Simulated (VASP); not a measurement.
# LiVO2 (R-3m) in VASP: a series of runs, part 2 of 2

VASP 6.6.1. Earlier steps stand in the parts before.

## 3. Single point, PBE, collinear spin, ferromagnetic start

run.py reads:

```python
from ase import Atoms
from ase.calculators.vasp import Vasp
from ase.dft.bandgap import bandgap

atoms = Atoms(
    ['V', 'O', 'O', 'Li'],
    cell=[[1.41865, 0.8190579594, 4.9244666667], [-1.41865, 0.8190579594, 4.9244666667], [0.0, -1.6381159188, 4.9244666667]],
    scaled_positions=[[0.5, 0.5, 0.5], [0.7582, 0.7582, 0.7582], [0.2418, 0.2418, 0.2418], [0.0, 0.0, 0.0]],
    pbc=True,
)
atoms.set_initial_magnetic_moments([2.0, 0.0, 0.0, 0.0])
calc = Vasp(
    directory='calc',
    xc='pbe',
    pp='PBE',
    setups='minimal',
    prec='Accurate',
    encut=500,
    ediff=1e-07,
    ismear=0,
    sigma=0.05,
    lreal=False,
    lasph=True,
    nelm=120,
    algo='Normal',
    isif=2,
    lwave=False,
    lcharg=True,
    ispin=2,
    lorbit=11,
    lmaxmix=4,
    lelf=True,
    lvhar=True,
    kpts=[11, 11, 11],
    gamma=True,
)
atoms.calc = calc

print('energy (eV):', atoms.get_potential_energy())
print('free energy (eV):', atoms.get_potential_energy(force_consistent=True))
print('forces (eV/A):')
print(atoms.get_forces())
print('stress (eV/A^3, Voigt):', atoms.get_stress())
print('Fermi level (eV):', calc.get_fermi_level())
print('moment (muB):', atoms.get_magnetic_moment())
print('site moments (muB):', atoms.get_magnetic_moments())
gap, top, bottom = bandgap(calc)
print('band gap (eV):', gap, 'from (spin, k, band)', top, 'to', bottom)
```

Potentials or basis: VASP PAW PBE potentials, release 64 (V, O, Li).

Run with:

```sh
$ python run.py
```

What it wrote:

```text
energy (eV): -29.49335693
free energy (eV): -29.49457962
forces (eV/A):
[[ 0.          0.          0.        ]
 [ 0.         -0.         -1.54799774]
 [ 0.          0.          1.54799774]
 [ 0.          0.          0.        ]]
stress (eV/A^3, Voigt): [-0.06031771 -0.06031771 -0.08143339  0.         -0.         -0.        ]
Fermi level (eV): 6.6133788
moment (muB): 1.3506411
site moments (muB): [ 1.237e+00  2.600e-02  2.600e-02 -1.000e-03]
band gap (eV): 0.0 from (spin, k, band) (None, None, None) to (None, None, None)
```

OUTCAR:

```text
ENCUT = 500.000000
   EDIFF = 1.00e-07
   GGA = PE
   PREC = Accurate
   ISIF = 2
   ISMEAR = 0
   ISPIN = 2
   LORBIT = 11
   NELM = 120
   LASPH = .TRUE.
   LREAL = .FALSE.

 ion  position               nearest neighbor table
   1  0.500  0.500  0.500-   3 1.98   3 1.98   2 1.98   2 1.98   3 1.98   2 1.98   4 2.96   4 2.96
                             4 2.96   4 2.96   4 2.96   4 2.96
   2  0.758  0.758  0.758-   1 1.98   1 1.98   1 1.98   4 2.12   4 2.12   4 2.12
   3  0.242  0.242  0.242-   1 1.98   1 1.98   1 1.98   4 2.12   4 2.12   4 2.12
   4  0.000  0.000  0.000-   2 2.12   2 2.12   3 2.12   3 2.12   2 2.12   3 2.12   1 2.96   1 2.96
                             1 2.96   1 2.96   1 2.96   1 2.96

  LATTYP: Found a trigonal (rhomboedric) cell.
 ALAT       =     5.1897780025
 COS(alpha) =     0.8505544600

  Lattice vectors:

 A1 = (   1.4186500000,   0.8190579594,   4.9244666667)
[... 1029 lines left out ...]

  FORCE on cell =-STRESS in cart. coord.  units (eV):
  Direction    XX          YY          ZZ          XY          YZ          ZX
  --------------------------------------------------------------------------------------
  -------------------------------------------------------------------------------------
  Total        2.0708326      2.0708326      2.7957778     -0.0000000     -0.0000000      0.0000000
  in kB       96.6396248     96.6396248    130.4706663     -0.0000000     -0.0000000      0.0000000
  external PRESSURE =     107.9166386 kB  Pullay stress =       0.0000000 kB

 VOLUME and BASIS-vectors are now :
 -----------------------------------------------------------------------------
  energy-cutoff  :      500.00
  volume of cell :       34.33
      direct lattice vectors                 reciprocal lattice vectors
     1.418650000  0.819057959  4.924466667     0.352447750  0.203485803  0.067689225
    -1.418650000  0.819057959  4.924466667    -0.352447750  0.203485803  0.067689225
     0.000000000 -1.638115919  4.924466667     0.000000000 -0.406971606  0.067689225

 POSITION                                       TOTAL-FORCE (eV/Angst)
 -----------------------------------------------------------------------------------
      0.00000      0.00000      7.38670         0.000000      0.000000      0.000000
      0.00000      0.00000     11.20119         0.000000     -0.000000     -1.547998
      0.00000      0.00000      3.57221         0.000000      0.000000      1.547998
      0.00000      0.00000      0.00000         0.000000      0.000000      0.000000
 -----------------------------------------------------------------------------------
    total drift:                                0.000000      0.000000     -0.000000

  FREE ENERGIE OF THE ION-ELECTRON SYSTEM (eV)
  ---------------------------------------------------
  free  energy   TOTEN  =       -29.4945796161 eV

  energy  without entropy=      -29.4921342494  energy(sigma->0) =      -29.49335693

 total charge

# of ion       s       p       d       tot
------------------------------------------
    1        0.499   0.951   3.726   5.177
    2        1.560   3.514   0.000   5.074
    3        1.560   3.514   0.000   5.074
    4        0.085   0.179   0.000   0.264
--------------------------------------------------
tot          3.703   8.160   3.726  15.589

 magnetization (x)

# of ion       s       p       d       tot
------------------------------------------
    1        0.010   0.013   1.214   1.237
    2       -0.000   0.027   0.000   0.026
    3       -0.000   0.027   0.000   0.026
    4        0.001  -0.001   0.000  -0.001
--------------------------------------------------
tot          0.011   0.064   1.214   1.289
```

INCAR:

```text
ENCUT = 500.000000
SIGMA = 0.050000
EDIFF = 1.00e-07
ALGO = Normal
GGA = PE
PREC = Accurate
ISIF = 2
ISMEAR = 0
ISPIN = 2
LMAXMIX = 4
LORBIT = 11
NELM = 120
LASPH = .TRUE.
LCHARG = .TRUE.
LELF = .TRUE.
LVHAR = .TRUE.
LWAVE = .FALSE.
LREAL = .FALSE.
MAGMOM = 1*2.0000 3*0.0000
```

Run time: 7.9 min. Hardware: 1 thread of Intel Xeon Platinum 8488C (Sapphire Rapids), shared host; peak memory 0.36 GiB.

What came out:

* Free energy: -29.4946 eV
* Pressure: 10.8 GPa
* Largest force: 1.548 eV/Å
* Band gap on the k mesh: none (metal or under the smearing width)
* Net moment: 1.35 μB per cell
* Site moments: V +1.24; O +0.03; Li -0.00 μB
* Valence electrons inside the program's atomic spheres: V 5.18; O 5.07; Li 0.26

Forces on the atoms (eV/Å):
```
V    0.000  0.000  0.000
O    0.000  0.000 -1.548
O    0.000  0.000  1.548
Li   0.000  0.000  0.000
```

Stress tensor (GPa, compression positive):
```
 9.66  0.00  0.00
 0.00  9.66  0.00
 0.00  0.00 13.05
```

Levels at points of the mesh, in eV from the Fermi level:
Spin up:
```
           k point  band 6  band 7  band 8  band 9  band 10  band 11  band 12  band 13  band 14
(0.00, 0.00, 0.00)   -4.10   -3.57   -3.57   -1.07    -1.07    -0.16     2.54     2.54     4.01
```
Spin down:
| k point | band 4 | band 5 | band 6 | band 7 | band 8 | band 9 | band 10 | band 11 | band 12 | band 13 |
| --- | --- | --- | --- | --- | --- | --- | --- | --- | --- | --- |
| (0.00, 0.00, 0.00) | -5.95 | -5.95 | -4.05 | -3.51 | -3.51 | 0.41 | 0.41 | 0.87 | 3.05 | 3.05 |

Caveat: semilocal functionals often make such compounds metallic where correlation or magnetic order opens a gap, which also shifts bond lengths; forces of over 1 eV/Å show positions far from the minimum, so gaps and moduli don't describe the material at rest.
